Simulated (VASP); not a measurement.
Runs of VASP 6.6.1 on ZrOs. All rows change the cell; the cell of one of them follows. It takes space group P4/mmm (No. 123, tetragonal). Conventional cell: a = 3.327 Å, b = 3.327 Å, c = 3.178 Å, α = 90.00°, β = 90.00°, γ = 90.00°. Zr (site symmetry 4/mmm) has 8 Os at 2.84 Å and 2 Zr at 3.18 Å as nearest neighbours. Around Os (site symmetry 4/mmm) lie 8 Zr at 2.84 Å and 2 Os at 3.18 Å. The cell comes from a database or a generator and needn't be the stable form of this composition.

```tsv
task	cell	gap on the mesh (eV)	pressure (GPa)	largest force (eV/Å)
single point	z stretched by -3 % at fixed volume	none	1.2	-
electric field gradients	z stretched by +1.5 % at fixed volume, PAW files	none	(a)	-
electric field gradients	atom 1 (Zr) moved by [0.028868, 0.028868, 0.028868] A, crystal datasets	none	1.3	0.36
electric field gradients	atom 1 (Zr) moved by [0.028868, 0.028868, 0.028868] A, PAW files	none	1.3	0.36
```

Alike in all rows: level PBE; potentials or basis VASP PAW PBE potentials, release 64 (Zr_sv, Os); no spin polarisation; k mesh 11 × 11 × 11; cutoff (eV) 520; smearing fermi-dirac 0.05 eV.

Estimate the missing entries.

(a) 1.1.

A k mesh can miss the band edges, and the runs leave out spin-orbit coupling on Os, Zr.

A gap of «none» marks a metal or a gap under the smearing width.

Cost: 4 timed runs behind this (inputs of 2 atoms) needed 53 s to 1.9 min of wall time each, on one MPI rank of Intel Xeon Platinum 8488C (Sapphire Rapids). For example: PBE single point, 62 s. Launch command: `mpirun -np 1 vasp_std > vasp.out`. The hosts were shared, so the times are rough.
